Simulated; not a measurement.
Debugging a relaxation of cell and ions of C, space group Cmme (unnamed code's Python interface).

The script, `vcrelax_c.py`:
```python
# -*- coding: utf-8 -*-
'''Relax cell and ions of C.'''

import dft as az
from ase import Atoms
from ase.io import write
import numpy as np

def edges_and_angles(cell):
    cell = np.asarray(cell)
    a, b, c = np.linalg.norm(cell, axis=1)
    cosines = cell[1] @ cell[2] / (b * c), cell[0] @ cell[2] / (a * c), cell[0] @ cell[1] / (a * b)
    return (a, b, c, *np.degrees(np.arccos(cosines)))

structure = (
    az.Lattice.of((1.22805, -2.12706, 0.0), (1.22805, 2.12706, 0.0), (0.0, 0.0, 7.17327))
    .atom('C', (0.08338, 0.91662, 0.75314))
    .atom('C', (0.58338, 0.41662, 0.24686))
    .atom('C', (0.91662, 0.08338, 0.24686))
    .atom('C', (0.41662, 0.58338, 0.75314))
)

# every cell quantity that the symmetry leaves free
calculation = structure.calculation()
calculation = calculation.basis(510)
calculation = calculation.kpoints(spacing=0.26)
calculation = calculation.functional('PBEsol')
calculation = calculation.occupations(az.OccupationsMethod.COLD)
calculation = calculation.relax(force_tolerance=0.02, max_steps=30, nsw=0.05, cell=True, stress_tolerance=0.05)
steps = []


def follow(event):
    if event['event'] != 'relax_step':
        return
    row = event['data']
    steps.append(row)
    print(f'step {row["step"]:3d}  E = {row["lagrangian_ev"]:.5f} eV  largest force component = {row["allowed_force_max_ev_ang"]:.4f} eV/A  P = {row["pressure_gpa"]:.3f} GPa')


res = calculation.session().plan(threads=1).execute(on_event=follow)
summary = res.report

first, last = steps[0], steps[-1]
symbols = [site.symbol for site in res.lattice.sites]
print(f'energy gained {first["lagrangian_ev"] - last["lagrangian_ev"]:.4f} eV in {len(steps) - 1} steps')
for label, vectors in (('before', first['cell_ang']), ('after', res.lattice.cell_ang)):
    print(label, 'a b c (A) {:.4f} {:.4f} {:.4f}  angles {:.2f} {:.2f} {:.2f}'.format(*edges_and_angles(vectors)), f' V = {abs(np.linalg.det(vectors)):.3f} A^3')
print('final stress xx yy zz (GPa, compression positive):', np.round(np.diag(summary['stress_gpa']), 3) + 0.0)

relaxed = Atoms(symbols, positions=[site.position_ang for site in res.lattice.sites], cell=res.lattice.cell_ang, pbc=True)
write('relaxed.vasp', relaxed, format='vasp')

change = np.array(last['positions_ang']) @ np.linalg.inv(last['cell_ang']) - np.array(first['positions_ang']) @ np.linalg.inv(first['cell_ang'])
moved = np.linalg.norm(change @ np.array(last['cell_ang']), axis=1)
print('displacement within the cell, strain taken out (A):', ' '.join(f'{s}:{d:.3f}' for s, d in zip(symbols, moved)))

n_atoms = len(summary['lattice']['sites'])
print('F =', round(summary['free_energy_ev'], 4), 'eV for', n_atoms, 'atoms')
print('E(sigma -> 0) =', round(summary['energy_sigma0_ev'], 4), 'eV, TS =', round(summary['entropy_ts_ev'], 5), 'eV')
print('closed by', summary['closed_by'], 'after', summary['n_iterations'], 'iterations')
```

Running `python vcrelax_c.py` prints:
```text
Traceback (most recent call last):
  File "vcrelax_c.py", line 29, in <module>
    calculation = calculation.relax(force_tolerance=0.02, max_steps=30, nsw=0.05, cell=True, stress_tolerance=0.05)
TypeError: RelaxStep.relax() got an unexpected keyword argument 'nsw'
```

Why does it end like this?

The fault: the step has no keyword nsw; its name for that setting is max_steps, and without it the default holds. The correction:

Script `vcrelax_c.py`:
```python
# -*- coding: utf-8 -*-
'''Relax cell and ions of C.'''

import dft as az
from ase import Atoms
from ase.io import write
import numpy as np

def edges_and_angles(cell):
    cell = np.asarray(cell)
    a, b, c = np.linalg.norm(cell, axis=1)
    cosines = cell[1] @ cell[2] / (b * c), cell[0] @ cell[2] / (a * c), cell[0] @ cell[1] / (a * b)
    return (a, b, c, *np.degrees(np.arccos(cosines)))

structure = (
    az.Lattice.of((1.22805, -2.12706, 0.0), (1.22805, 2.12706, 0.0), (0.0, 0.0, 7.17327))
    .atom('C', (0.08338, 0.91662, 0.75314))
    .atom('C', (0.58338, 0.41662, 0.24686))
    .atom('C', (0.91662, 0.08338, 0.24686))
    .atom('C', (0.41662, 0.58338, 0.75314))
)

# every cell quantity that the symmetry leaves free
calculation = structure.calculation()
calculation = calculation.basis(510)
calculation = calculation.kpoints(spacing=0.26)
calculation = calculation.functional('PBEsol')
calculation = calculation.occupations(az.OccupationsMethod.COLD)
calculation = calculation.relax(force_tolerance=0.02, max_steps=30, cell=True, stress_tolerance=0.05)
steps = []


def follow(event):
    if event['event'] != 'relax_step':
        return
    row = event['data']
    steps.append(row)
    print(f'step {row["step"]:3d}  E = {row["lagrangian_ev"]:.5f} eV  largest force component = {row["allowed_force_max_ev_ang"]:.4f} eV/A  P = {row["pressure_gpa"]:.3f} GPa')


res = calculation.session().plan(threads=1).execute(on_event=follow)
summary = res.report

first, last = steps[0], steps[-1]
symbols = [site.symbol for site in res.lattice.sites]
print(f'energy gained {first["lagrangian_ev"] - last["lagrangian_ev"]:.4f} eV in {len(steps) - 1} steps')
for label, vectors in (('before', first['cell_ang']), ('after', res.lattice.cell_ang)):
    print(label, 'a b c (A) {:.4f} {:.4f} {:.4f}  angles {:.2f} {:.2f} {:.2f}'.format(*edges_and_angles(vectors)), f' V = {abs(np.linalg.det(vectors)):.3f} A^3')
print('final stress xx yy zz (GPa, compression positive):', np.round(np.diag(summary['stress_gpa']), 3) + 0.0)

relaxed = Atoms(symbols, positions=[site.position_ang for site in res.lattice.sites], cell=res.lattice.cell_ang, pbc=True)
write('relaxed.vasp', relaxed, format='vasp')

change = np.array(last['positions_ang']) @ np.linalg.inv(last['cell_ang']) - np.array(first['positions_ang']) @ np.linalg.inv(first['cell_ang'])
moved = np.linalg.norm(change @ np.array(last['cell_ang']), axis=1)
print('displacement within the cell, strain taken out (A):', ' '.join(f'{s}:{d:.3f}' for s, d in zip(symbols, moved)))

n_atoms = len(summary['lattice']['sites'])
print('F =', round(summary['free_energy_ev'], 4), 'eV for', n_atoms, 'atoms')
print('E(sigma -> 0) =', round(summary['energy_sigma0_ev'], 4), 'eV, TS =', round(summary['entropy_ts_ev'], 5), 'eV')
print('closed by', summary['closed_by'], 'after', summary['n_iterations'], 'iterations')
```

With that change:

Output of `python vcrelax_c.py`:
```text
step   1  E = -986.76510 eV  largest force component = 0.0213 eV/A  P = 0.969 GPa
step   2  E = -986.76564 eV  largest force component = 0.0081 eV/A  P = 0.330 GPa
step   3  E = -986.76574 eV  largest force component = 0.0010 eV/A  P = -0.043 GPa
step   4  E = -986.76577 eV  largest force component = 0.0007 eV/A  P = 0.003 GPa
step   5  E = -986.76576 eV  largest force component = 0.0008 eV/A  P = 0.001 GPa
step   6  E = -986.76584 eV  largest force component = 0.0008 eV/A  P = 0.003 GPa
energy gained 0.0007 eV in 5 steps
before a b c (A) 2.4561 2.4561 7.1733  angles 90.00 90.00 120.00  V = 37.475 A^3
after a b c (A) 2.4587 2.4587 7.2712  angles 90.00 90.00 119.98  V = 38.076 A^3
final stress xx yy zz (GPa, compression positive): [0.007 0.002 0.001]
displacement within the cell, strain taken out (A): C:0.025 C:0.025 C:0.025 C:0.025
F = -986.7658 eV for 4 atoms
E(sigma -> 0) = -986.7658 eV, TS = 0.00025 eV
closed by deck_thresholds after 3 iterations
```

`relaxed.vasp`, as written:
```text
C
 1.0000000000000000
     1.2297654623178469   -2.1290801534454054    0.0000000000000000
     1.2297654623178469    2.1290801534454054    0.0000000000000000
     0.0000000000000000    0.0000000000000000    7.2712473911829552
 C
   4
Cartesian
  1.2297654623178469  1.7742705329586634  5.4516544187638862
  1.2297654623178469 -0.3548096204867417  1.8195929724190691
  1.2297654623178469 -1.7742705329586634  1.8195929724190691
  1.2297654623178469  0.3548096204867417  5.4516544187638862
```

Absolute energies stand on the zero of these potentials, so only differences at equal settings mean something. A total without «per atom» is that of the whole cell that was run. Cold and Methfessel-Paxton smearing aren't meant for a gap as narrow as their width. Energies along a relaxation are free energies. Rows at an unchanged volume are solved on a plane-wave basis chosen afresh for that cell, so the energy can jump there; the script counts such rows among its steps. Edges and angles are those of the cell as typed, here a primitive one, not of the conventional cell. The structure is layered, and without a dispersion term the spacing of the layers is poorly determined. The cell relaxed to the group Fmmm; tensors and edges are in the axes of the typed cell. This isn't the structure that C takes at ambient conditions. Hardware and time: 23 s on 1 thread of Arm Neoverse V1 (shared host), peak memory 0.43 GiB.
